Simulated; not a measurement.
**Bands of Gd2SeO2**

```
Gd Se O
1.0
     3.87300    0.00000    0.00000
    -1.93650    3.35412    0.00000
     0.00000    0.00000    6.85400
Gd Se O
2 1 2
Direct
  0.33333 0.66667 0.29000
  0.66667 0.33333 0.71000
  0.00000 0.00000 0.00000
  0.33333 0.66667 0.62000
  0.66667 0.33333 0.38000
```

Atom numbers follow the list: Gd1, Gd2, Se3, O4, O5.

Conventional cell: a = 3.873 Å, b = 3.873 Å, c = 6.854 Å, α = 90.00°, β = 90.00°, γ = 120.00°. Gd (atom 1) is surrounded by 4 O at 2.26 to 2.32 Å. Se (atom 3) has 6 Gd at 2.99 Å and 6 O at 3.43 Å as nearest neighbours. O (atom 4) has 4 Gd at 2.26 to 2.32 Å as nearest neighbours.

The cell is COD entry 2310835, as deposited and not checked against the literature; nothing was relaxed.

Semilocal functionals without a Hubbard term describe localised f shells poorly; where the shell is localised, the real material differs.

Other magnetic orders may lie lower; this is the state that the run reached.

No spin–orbit coupling, which matters for the heavy atoms here.

The calculation used DFT, PBE, all-electron LAPW, scalar-relativistic.

Settings: a Γ-centred 10×10×5 k mesh, Fermi–Dirac smearing of 0.05 eV, basis error target 0.5 meV/atom, spin-polarised from start moments Gd1 7, Gd2 7 μB, ending with a cell moment of 14.00 μB.

Points in fractions of the reciprocal vectors of this cell: Γ (0, 0, 0), M (0.5, 0, 0), K (0.333, 0.333, 0), A (0, 0, 0.5), L (0.5, 0, 0.5), H (0.333, 0.333, 0.5). The path joins them by straight lines in the order Γ–M–K–Γ–A–L–H–A–L; legs that retrace an earlier one aren't tabulated. Energies are in eV from the top of the valence band.

(1) Metal or insulator at this level of theory?

(2) Tabulate bands 46 to 52 of the spin-down channel, counted from the lowest band of the run, along the path.

Results:

(1) An insulator or semiconductor: gap 1.38 eV, indirect from A (0, 0, 0.5) to Γ.

(2) 
```json
{"k (1/Å)": "0.00", "point": "Γ", "band 46": "-3.52", "band 47": "-1.08", "band 48": "-0.39", "band 49": "-0.39", "band 50": "1.38", "band 51": "1.85", "band 52": "1.86"}
{"k (1/Å)": "0.23", "point": "", "band 46": "-3.19", "band 47": "-1.19", "band 48": "-0.96", "band 49": "-0.53", "band 50": "1.47", "band 51": "1.85", "band 52": "1.86"}
{"k (1/Å)": "0.47", "point": "", "band 46": "-2.73", "band 47": "-2.03", "band 48": "-1.42", "band 49": "-0.81", "band 50": "1.61", "band 51": "1.81", "band 52": "1.85"}
{"k (1/Å)": "0.70", "point": "", "band 46": "-2.55", "band 47": "-2.52", "band 48": "-1.64", "band 49": "-1.04", "band 50": "1.65", "band 51": "1.77", "band 52": "1.83"}
{"k (1/Å)": "0.94", "point": "M", "band 46": "-2.53", "band 47": "-2.32", "band 48": "-1.70", "band 49": "-1.13", "band 50": "1.64", "band 51": "1.75", "band 52": "1.82"}
{"k (1/Å)": "1.07", "point": "", "band 46": "-2.56", "band 47": "-2.27", "band 48": "-1.76", "band 49": "-1.31", "band 50": "1.66", "band 51": "1.76", "band 52": "1.82"}
{"k (1/Å)": "1.21", "point": "", "band 46": "-2.65", "band 47": "-2.18", "band 48": "-1.90", "band 49": "-1.70", "band 50": "1.68", "band 51": "1.78", "band 52": "1.83"}
{"k (1/Å)": "1.34", "point": "", "band 46": "-2.56", "band 47": "-2.18", "band 48": "-2.09", "band 49": "-1.98", "band 50": "1.69", "band 51": "1.79", "band 52": "1.83"}
{"k (1/Å)": "1.48", "point": "K", "band 46": "-2.35", "band 47": "-2.35", "band 48": "-2.26", "band 49": "-1.96", "band 50": "1.69", "band 51": "1.80", "band 52": "1.83"}
{"k (1/Å)": "1.75", "point": "", "band 46": "-2.57", "band 47": "-2.27", "band 48": "-1.91", "band 49": "-1.82", "band 50": "1.69", "band 51": "1.80", "band 52": "1.84"}
{"k (1/Å)": "2.02", "point": "", "band 46": "-2.68", "band 47": "-2.17", "band 48": "-1.55", "band 49": "-1.13", "band 50": "1.64", "band 51": "1.83", "band 52": "1.84"}
{"k (1/Å)": "2.29", "point": "", "band 46": "-3.11", "band 47": "-1.22", "band 48": "-1.11", "band 49": "-0.59", "band 50": "1.50", "band 51": "1.85", "band 52": "1.86"}
{"k (1/Å)": "2.56", "point": "Γ", "band 46": "-3.52", "band 47": "-1.08", "band 48": "-0.39", "band 49": "-0.39", "band 50": "1.38", "band 51": "1.85", "band 52": "1.86"}
{"k (1/Å)": "2.67", "point": "", "band 46": "-3.50", "band 47": "-1.20", "band 48": "-0.39", "band 49": "-0.39", "band 50": "1.41", "band 51": "1.84", "band 52": "1.86"}
{"k (1/Å)": "2.79", "point": "", "band 46": "-3.25", "band 47": "-1.51", "band 48": "-0.36", "band 49": "-0.36", "band 50": "1.49", "band 51": "1.80", "band 52": "1.86"}
{"k (1/Å)": "2.90", "point": "", "band 46": "-2.86", "band 47": "-1.94", "band 48": "-0.34", "band 49": "-0.34", "band 50": "1.58", "band 51": "1.74", "band 52": "1.86"}
{"k (1/Å)": "3.02", "point": "A", "band 46": "-2.45", "band 47": "-2.35", "band 48": "-0.33", "band 49": "-0.33", "band 50": "1.65", "band 51": "1.69", "band 52": "1.86"}
{"k (1/Å)": "3.25", "point": "", "band 46": "-2.64", "band 47": "-2.03", "band 48": "-0.70", "band 49": "-0.48", "band 50": "1.68", "band 51": "1.70", "band 52": "1.84"}
{"k (1/Å)": "3.49", "point": "", "band 46": "-2.89", "band 47": "-1.75", "band 48": "-1.24", "band 49": "-0.82", "band 50": "1.70", "band 51": "1.75", "band 52": "1.82"}
{"k (1/Å)": "3.72", "point": "", "band 46": "-2.49", "band 47": "-1.90", "band 48": "-1.56", "band 49": "-1.10", "band 50": "1.70", "band 51": "1.76", "band 52": "1.83"}
{"k (1/Å)": "3.95", "point": "L", "band 46": "-2.32", "band 47": "-2.16", "band 48": "-1.68", "band 49": "-1.20", "band 50": "1.70", "band 51": "1.73", "band 52": "1.82"}
{"k (1/Å)": "4.09", "point": "", "band 46": "-2.27", "band 47": "-2.15", "band 48": "-1.68", "band 49": "-1.27", "band 50": "1.72", "band 51": "1.73", "band 52": "1.82"}
{"k (1/Å)": "4.22", "point": "", "band 46": "-2.15", "band 47": "-2.15", "band 48": "-1.70", "band 49": "-1.42", "band 50": "1.73", "band 51": "1.77", "band 52": "1.82"}
{"k (1/Å)": "4.36", "point": "", "band 46": "-2.21", "band 47": "-2.04", "band 48": "-1.70", "band 49": "-1.58", "band 50": "1.72", "band 51": "1.80", "band 52": "1.82"}
{"k (1/Å)": "4.49", "point": "H", "band 46": "-2.26", "band 47": "-1.99", "band 48": "-1.67", "band 49": "-1.67", "band 50": "1.72", "band 51": "1.82", "band 52": "1.82"}
{"k (1/Å)": "4.77", "point": "", "band 46": "-2.20", "band 47": "-2.01", "band 48": "-1.61", "band 49": "-1.43", "band 50": "1.74", "band 51": "1.80", "band 52": "1.80"}
{"k (1/Å)": "5.04", "point": "", "band 46": "-2.69", "band 47": "-1.75", "band 48": "-1.33", "band 49": "-1.01", "band 50": "1.74", "band 51": "1.76", "band 52": "1.81"}
{"k (1/Å)": "5.31", "point": "", "band 46": "-2.70", "band 47": "-1.96", "band 48": "-0.78", "band 49": "-0.54", "band 50": "1.69", "band 51": "1.70", "band 52": "1.84"}
{"k (1/Å)": "5.58", "point": "A", "band 46": "-2.45", "band 47": "-2.35", "band 48": "-0.33", "band 49": "-0.33", "band 50": "1.65", "band 51": "1.69", "band 52": "1.86"}
```

Time and hardware: the run behind this (5 atoms in its input) needed 2.1 min on 2 threads (processor not recorded). The program was a development build.
